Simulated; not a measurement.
# CrCuSe2: the effect of functional

Crystal: CrCuSe2.

```
Se Cu Cr
1.0
     1.85017    1.06820    6.49943
    -1.85017    1.06820    6.49943
     0.00000   -2.13640    6.49943
Se Cu Cr
2 1 1
Direct
  0.26100 0.26100 0.26100
  0.73900 0.73900 0.73900
  0.85600 0.85600 0.85600
  0.00000 0.00000 0.00000
```

The cell isn't the ideal one: volume scaled by 1.02.

Alike in all runs:

* Program: an electronic-structure code
* Task: single point
* Potentials or basis: built-in PAW
* k mesh: 9 × 9 × 9
* Occupations: fermi-dirac, width 0.05 eV
* Spin: collinear spin, ferromagnetic start
* Starting moments: [0.0, 0.0, 0.6, 3.0] μB

```csv
functional,cutoff,gap on the mesh (eV),pressure (GPa),largest force (eV/Å)
LDA,420 eV (not typed: the program's choice for these potentials),?,?,?
PBEsol,420 eV (not typed: the program's choice for these potentials),0.10,-4.2,0.81
r2SCAN,500 eV (not typed: the program's choice for these potentials),0.25,-0.8,0.92
```

What does the run with functional LDA give?

gap on the mesh 0.09 eV; pressure -7.2 GPa; largest force 0.82 eV/Å.

Caveats: odd divisions of the mesh miss points on the zone boundary, where band edges often lie, so the gap on the mesh can be too wide; only a ferromagnetic start was run, and an antiferromagnetic order may lie lower in energy; the PAW data sets come from PBE, with cores solved anew for the run's functional, which leaves a small shift of forces and pressure; the magnetic or orbital state may not be the lowest (some runs).

A k mesh can miss the band edges.

Runs at the PBE level aren't shown here.

Wall time of the runs with 4 atoms in the input: LDA single point, 39 s; PBEsol single point, 62 s; r2SCAN single point, 2.2 min. They ran on 2 threads of AMD EPYC 7R43 (Zen 3). Launch command: `dft run input.yaml --threads 2 --pin off --max-ram 5632MiB --backend cpu --events-out ev --progress --plain --runs-dir out`. Each time covers all that its run computed. The hosts were shared with other jobs. The program was a development build.
